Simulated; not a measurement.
**CoGe (P2_13), symmetry broken, then relaxed**

Computed with DFT PBEsol, scalar-relativistic, plane waves, PAW. The runs took a 420 eV cutoff, a Γ-centred 8×8×8 mesh and Gaussian smearing (0.15 eV). No spin polarisation. A magnetic state may lie lower. Energies are free energies at this smearing, counted from the undisturbed cell; pressure is positive in compression.

Reference structure (relaxed at this level; it needn't be the usual structure):

```
Co Ge
1.0
     4.56754    0.00000    0.00000
     0.00000    4.56754    0.00000
     0.00000    0.00000    4.56754
Co Ge
4 4
Direct
  0.13832 0.13832 0.13832
  0.36168 0.86168 0.63832
  0.63832 0.36168 0.86168
  0.86168 0.63832 0.36168
  0.84006 0.84006 0.84006
  0.65994 0.15994 0.34006
  0.34006 0.65994 0.15994
  0.15994 0.34006 0.65994
```

The atoms are displaced (Å, in the unstrained cell):

```csv
atom,ux,uy,uz
Co1,0.100,-0.008,-0.003
Co2,0.100,-0.008,-0.003
Co3,0.100,-0.008,-0.003
Co4,0.100,-0.008,-0.003
Ge5,-0.100,0.008,0.003
Ge6,-0.100,0.008,0.003
Ge7,-0.100,0.008,0.003
Ge8,-0.100,0.008,0.003
```

The atoms are then relaxed in that fixed cell.

**Question.** Does the relaxation return to the undisturbed structure?

**Answer.** Yes (up to a choice of domain or origin): same space group and volume, and an energy 0.0 meV/atom from it. The disturbance itself cost 73.2 meV/atom. The final space group reads P2_13 (tolerance 0.05 Å) and the volume changes by 0.00 %.

Final structure:

```
Co Ge
1.0
     4.56754    0.00000    0.00000
     0.00000    4.56754    0.00000
     0.00000    0.00000    4.56754
Co Ge
4 4
Cartesian
  0.6318 0.6318 0.6317
  1.6519 3.9358 2.9155
  2.9156 1.6519 3.9358
  3.9358 2.9156 1.6520
  3.8369 3.8369 3.8370
  3.0144 0.7306 1.5532
  1.5532 3.0144 0.7305
  0.7306 1.5532 3.0144
```

The relaxation, step by step (energy from the first step):

| step | ΔE (meV/atom) | largest force component (eV/Å) | pressure (GPa) |
| --- | --- | --- | --- |
| 1 | 0.0 | 1.820 | n/a |
| 2 | -41.7 | 1.060 | n/a |
| 3 | -73.2 | 0.013 | n/a |
| 4 | -73.2 | 0.013 | n/a |
| 5 | -73.2 | 0.001 | n/a |

Frames along the relaxation (Å, eV/Å):

```xyz
8
Lattice="4.568 0.000 0.000 0.000 4.568 0.000 0.000 0.000 4.568" Properties=species:S:1:pos:R:3:forces:R:3 pbc="T T T" step=1
Co    0.731    0.623    0.629   -1.257    0.335   -0.211
Co    1.752    3.927    2.913   -1.731    0.002   -0.073
Co    3.015    1.644    3.933   -1.251   -0.042    0.240
Co    4.035    2.907    1.649   -1.820    0.156    0.126
Ge    3.737    3.845    3.840    1.610    0.249    0.625
Ge    2.915    0.739    1.556    1.314    0.551   -0.392
Ge    1.454    3.023    0.733    1.713   -0.546   -0.747
Ge    0.631    1.562    3.017    1.423   -0.706    0.431
8
Lattice="4.568 0.000 0.000 0.000 4.568 0.000 0.000 0.000 4.568" Properties=species:S:1:pos:R:3:forces:R:3 pbc="T T T" step=2
Co    0.700    0.629    0.637   -0.863    0.133   -0.122
Co    1.720    3.934    2.908   -1.025   -0.007    0.001
Co    2.985    1.643    3.926   -0.870    0.049    0.158
Co    4.005    2.906    1.656   -1.060    0.125    0.037
Ge    3.769    3.849    3.849    0.968    0.111    0.238
Ge    2.943    0.745    1.544    0.899    0.252   -0.136
Ge    1.487    3.014    0.721    1.010   -0.297   -0.314
Ge    0.662    1.550    3.028    0.940   -0.364    0.137
8
Lattice="4.568 0.000 0.000 0.000 4.568 0.000 0.000 0.000 4.568" Properties=species:S:1:pos:R:3:forces:R:3 pbc="T T T" step=3
Co    0.633    0.632    0.632   -0.010   -0.001   -0.002
Co    1.652    3.936    2.916   -0.007    0.002   -0.007
Co    2.916    1.652    3.935   -0.006    0.000    0.001
Co    3.936    2.916    1.651   -0.012   -0.001    0.013
Ge    3.836    3.838    3.836    0.012   -0.005    0.007
Ge    3.014    0.730    1.553    0.004    0.004    0.001
Ge    1.552    3.014    0.732    0.012    0.003   -0.009
Ge    0.730    1.553    3.015    0.006   -0.001   -0.003
8
Lattice="4.568 0.000 0.000 0.000 4.568 0.000 0.000 0.000 4.568" Properties=species:S:1:pos:R:3:forces:R:3 pbc="T T T" step=4
Co    0.633    0.632    0.632   -0.009   -0.001   -0.002
Co    1.652    3.936    2.916   -0.007    0.003   -0.007
Co    2.916    1.652    3.935   -0.006    0.000    0.001
Co    3.936    2.916    1.651   -0.012   -0.001    0.013
Ge    3.836    3.838    3.836    0.012   -0.005    0.007
Ge    3.014    0.730    1.553    0.004    0.004    0.001
Ge    1.552    3.014    0.732    0.012    0.003   -0.009
Ge    0.730    1.553    3.015    0.006   -0.001   -0.003
8
Lattice="4.568 0.000 0.000 0.000 4.568 0.000 0.000 0.000 4.568" Properties=species:S:1:pos:R:3:forces:R:3 pbc="T T T" step=5
Co    0.632    0.632    0.632   -0.001    0.000    0.000
Co    1.652    3.936    2.915    0.001    0.000    0.001
Co    2.916    1.652    3.936   -0.001    0.001    0.000
Co    3.936    2.916    1.652    0.000   -0.001    0.000
Ge    3.837    3.837    3.837   -0.001    0.000   -0.001
Ge    3.014    0.731    1.553    0.001    0.000    0.000
Ge    1.553    3.014    0.731   -0.001    0.000    0.001
Ge    0.731    1.553    3.014    0.001   -0.001    0.000
```

Cost: 3 runs of about 12 core-minutes in all, on Oxide Virtual Turin-like Processor (Zen 5) (shared hosts).